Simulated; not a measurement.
**SrGaSiH: stiffness from a series of strains**

```yaml
crystal:
  lattice:
    - [4.18810, 0.00000, 0.00000]
    - [-2.09405, 3.62700, 0.00000]
    - [0.00000, 0.00000, 5.00250]
  atoms:
    - { symbol: Sr, position: [0.00000, 0.00000, 0.00000] }
    - { symbol: Ga, position: [0.66667, 0.33333, 0.54940] }
    - { symbol: Si, position: [0.33333, 0.66667, 0.44440] }
    - { symbol: H, position: [0.66667, 0.33333, 0.90310] }
```

Atoms are numbered in the order listed.

The cell is COD entry 4124020, as deposited and not checked against the literature; nothing was relaxed.

All numbers below come from DFT, PBEsol, all-electron LAPW, scalar-relativistic.

Settings: a Γ-centred 7×7×5 k mesh, Fermi–Dirac smearing of 0.02 eV, basis error target 0.5 meV/atom, no spin polarisation.

The strain is applied along the Cartesian axes of the cell as listed (the other components stay zero). Fractional coordinates are held (clamped ions).

σ is the change of stress from the unstrained cell, whose pressure is -2.37 GPa (positive in compression); in σ tension is positive, so slopes are stress–strain coefficients at that pressure.

Only quantities that a quadratic follows smoothly over the whole series are listed; rougher ones are left out.

```csv
εzz,σzz (GPa),σxx (GPa)
-0.0200,-1.55,-0.37
-0.0100,-0.75,-0.18
0.0000,0.00,0.00
0.0200,1.34,0.32
```

Task: Fit the series and read off the stiffness at zero strain.

Result: Least-squares fits y = p0 + p1 x + p2 x² to the rows give σzz (GPa): p1 = 72.3, p2 = -260; σxx (GPa): p1 = 17.3, p2 = -61. So C33 = 72 GPa and C13 = 17 GPa, for these axes.

Task: One run, at εzz = 0.0100, is withheld. Predict its row.

Result: The fits give 0.70, 0.17; the run gave 0.70, 0.16.

Cost: 5 timed runs behind this (inputs of 4 atoms) took 34 s to 2.2 min of wall time each (median 34 s), on one thread of AMD EPYC 7R43 (Zen 3) or Intel Xeon 6975P-C (Granite Rapids). Launch command: `dft run input.yaml --threads 1 --pin off --max-ram 4096MiB --backend cpu --events-out ev --progress --plain --runs-dir out`. The hosts were shared, so the times are rough. The program was a development build.
